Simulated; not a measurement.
Does CdHg3Te4 in P-43m form from CdTe and HgTe?

Plane-wave DFT with scalar-relativistic PAW potentials, cutoff 420 eV, Γ-centred meshes chosen by cell and gap, Gaussian smearing with energies taken to zero width. Every cell was relaxed (cell and atoms) in a run of its own, within the symmetry of its start. Functional: PBEsol.

The ternary relaxed to P-43m, 8 atoms in the computed cell, a = 6.505 Å; sites (symmetry × multiplicity) Cd -43m × 1, Hg -42.m × 3, Te .3m × 4.

Total energies hold large constants for each element; a whole number of eV per atom of each element is taken off below, which cancels in a balanced reaction.

```csv
compound,lowest structure computed,structures tried,V (Å³/atom),gap on mesh (eV),"E (eV per formula unit, common shift removed)"
CdHg3Te4,P-43m,3,34.40,0.00,0.2344
CdTe,F-43m,3,34.19,0.65,-0.3440
HgTe,F-43m,6,34.51,0.00,0.1846
```

Question: Balance the reaction and work out its energy at 0 K.

Answer: The balance is CdTe + 3 HgTe → CdHg3Te4. ΔE = 0.025 eV per formula unit, 3.1 meV/atom, and the volume changes by -0.1 %. That is within the noise of separate runs, so the calculation can't tell. A lower form of a binary that wasn't tried would raise the value, and a lower form of the ternary would lower it.

Spin-orbit coupling is left out, which matters for the bands of heavy elements.

Timing: 3 timed runs behind this (PBEsol cell relaxation; inputs of 2 to 8 atoms) needed 2.6 to 77 s of wall time each, on 1 to 4 threads of various AMD EPYC and Intel Xeon processors. Launch command of the longest: `dft run input.yaml --threads 4 --pin off --max-ram 9216MiB --backend cpu --events-out ev --progress --plain --runs-dir out`. The hosts were shared, and the program was a development build.
